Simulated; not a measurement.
CaH6S4O16 — ¹⁷O NMR of the central transition

Cell: a computed structure from the Materials Project (it need not be an observed phase), atoms as given.

```cif
data_CaH6S4O16
_symmetry_space_group_name_H-M 'P-1'
_symmetry_Int_Tables_number 2
_cell_length_a 5.4932
_cell_length_b 7.8829
_cell_length_c 8.7621
_cell_angle_alpha 88.345
_cell_angle_beta 76.634
_cell_angle_gamma 80.246
loop_
_atom_site_label
_atom_site_type_symbol
_atom_site_symmetry_multiplicity
_atom_site_Wyckoff_symbol
_atom_site_fract_x
_atom_site_fract_y
_atom_site_fract_z
Ca Ca 1 a 0.0000 0.0000 0.0000
H2 H 2 i 0.6859 0.4715 0.8002
H4 H 2 i 0.2811 0.4747 0.6709
H6 H 2 i 0.7211 0.9695 0.6087
S8 S 2 i 0.5323 0.1783 0.7646
S10 S 2 i 0.9350 0.6623 0.7395
O12 O 2 i 0.4968 0.6336 0.2632
O14 O 2 i 0.6850 0.0988 0.6006
O16 O 2 i 0.7114 0.8823 0.1972
O18 O 2 i 0.6852 0.1292 0.8800
O20 O 2 i 0.0443 0.7574 0.8382
O22 O 2 i 0.2296 0.2415 0.3510
O24 O 2 i 0.8523 0.4517 0.3791
O26 O 2 i 0.2086 0.4627 0.1477
```

One atom of each set is listed.

The numbers come from a DFT calculation (PBE, plane waves and PAW, scalar-relativistic, 420 eV cutoff, Γ-centred 4×3×3 k-points, Fermi–Dirac smearing 0.02 eV).

¹⁷O has I = 5/2 and Q = -25.58 mb (Pyykkö 2018); at 21.1 T its Larmor frequency is ν₀ = 121.8 MHz. Only the quadrupole interaction is simulated: positions count from each site's isotropic chemical shift, and shift anisotropy, dipolar and J coupling are left out.

(1) Give C_Q, η, the quadrupolar product P_Q = |C_Q|(1 + η²/3)^½, the second-order isotropic shift and the breadth of the pattern (static powder) for each O site.

Answers

(1) 

```json
{"site": "O12", "first shell": "1 S at 1.48 Å; also 2 H at 1.58–1.60 Å", "C_Q (MHz)": "-8.48", "η": "0.27", "P_Q (MHz)": "8.58", "δ_QIS (ppm)": "-29.7", "breadth (kHz)": "22.8"}
{"site": "O14", "first shell": "1 H at 1.01 Å, 1 S at 1.57 Å, angle 109°", "C_Q (MHz)": "-9.27", "η": "0.94", "P_Q (MHz)": "10.5", "δ_QIS (ppm)": "-44.9", "breadth (kHz)": "41.0"}
{"site": "O16", "first shell": "1 S at 1.46 Å; also 1 Ca at 2.34 Å", "C_Q (MHz)": "-8.15", "η": "0.04", "P_Q (MHz)": "8.16", "δ_QIS (ppm)": "-26.9", "breadth (kHz)": "17.7"}
{"site": "O18", "first shell": "1 S at 1.46 Å; also 1 Ca at 2.31 Å", "C_Q (MHz)": "-8.26", "η": "0.10", "P_Q (MHz)": "8.27", "δ_QIS (ppm)": "-27.6", "breadth (kHz)": "19.0"}
{"site": "O20", "first shell": "1 S at 1.45 Å; also 1 Ca at 2.36 Å", "C_Q (MHz)": "-8.10", "η": "0.05", "P_Q (MHz)": "8.10", "δ_QIS (ppm)": "-26.5", "breadth (kHz)": "17.5"}
{"site": "O22", "first shell": "1 S at 1.44 Å; also 1 H at 1.68 Å", "C_Q (MHz)": "-8.01", "η": "0.11", "P_Q (MHz)": "8.03", "δ_QIS (ppm)": "-26.0", "breadth (kHz)": "18.0"}
{"site": "O24", "first shell": "1 H at 1.03 Å, 1 S at 1.55 Å, angle 114°", "C_Q (MHz)": "-9.34", "η": "0.73", "P_Q (MHz)": "10.1", "δ_QIS (ppm)": "-41.5", "breadth (kHz)": "37.2"}
{"site": "O26", "first shell": "1 H at 1.03 Å, 1 S at 1.55 Å, angle 113°", "C_Q (MHz)": "-9.25", "η": "0.77", "P_Q (MHz)": "10.1", "δ_QIS (ppm)": "-41.3", "breadth (kHz)": "37.2"}
```

δ_QIS = −(ν_Q²/30ν₀²)[I(I+1) − 3/4](1 + η²/3) × 10⁶ ppm with ν_Q = 3|C_Q|/[2I(2I−1)]; it falls as 1/B₀² in ppm, and the breadth as 1/B₀ in kHz.

At O12, O16, O18, O20 and O22 V_zz points along its bond to S (within 3°) in each case.

The largest force is 0.3 eV/Å, so the atoms aren't at the calculated equilibrium and relaxing them would move these values.

Timing: a run of the calculation behind this (27 atoms in its input) took 50 s on one thread of Intel Xeon Platinum 8375C (Ice Lake). Launch command: `dft run input.yaml --threads 1 --pin off --max-ram 2560MiB --backend cpu --events-out ev --progress --plain --runs-dir out`. The host was shared with other jobs. The program was a development build.
